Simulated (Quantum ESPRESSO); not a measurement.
Runs of Quantum ESPRESSO 7.5 on CaC2. It takes space group I4/mmm (No. 139, tetragonal). The conventional cell has a = 3.869 Å, b = 3.869 Å, c = 6.404 Å, α = 90.00°, β = 90.00°, γ = 90.00°. Ca (site symmetry 4/mmm) has 10 C at 2.58 to 2.81 Å as nearest neighbours. C (site symmetry 4mm) has 1 C at 1.25 Å as nearest neighbours. The cell comes from a database or a generator and needn't be the stable form of this composition.

```tsv
task	level	potentials or basis	cell	k mesh	cutoff (eV)	form of the LDA correlation	iterations	mesh quality	pressure (GPa)	largest force (eV/Å)
dielectric tensor	LDA	GBRV 1.5 LDA	as given	8 × 8 × 8, shifted	612	PZ81	-	not flagged	-4.3	0.25
phonons	PBEsol	GBRV 1.5 PBEsol	relaxed	6 × 6 × 6, shifted	612	-	-	not flagged	0.0	-
dielectric tensor	PBEsol	GBRV 1.5 PBEsol	as given	8 × 8 × 8, shifted	612	-	-	not flagged	-1.1	(b)
energy-loss spectrum	PBEsol	PseudoDojo 0.4.1 SR PBEsol standard	as given	4 × 4 × 4, shifted	1116	-	200	coarse	-1.2	(a)
phonons	PBEsol	GBRV 1.5 PBEsol	relaxed	8 × 8 × 8, shifted	612	-	-	not flagged	0.0	-
```

Alike in all rows: no spin polarisation; smearing fermi-dirac 0.05 eV.

Problem. Estimate the missing entries.

Solution. (a) 0.76; (b) 0.86.

Caveats: some runs use coarse meshes; the cell is more than 3 GPa from zero pressure, which shifts response properties (some runs); the Lanczos chain is short for so many electrons, so humps in the spectrum may be artefacts (some runs).

Not every run made on this cell is shown here.

Timing: 5 timed runs behind this took 2.9 to 16 min of wall time each (median 10 min), on 1 to 4 threads or MPI ranks of various Arm Neoverse and Intel Xeon processors. The hosts were shared with other jobs.
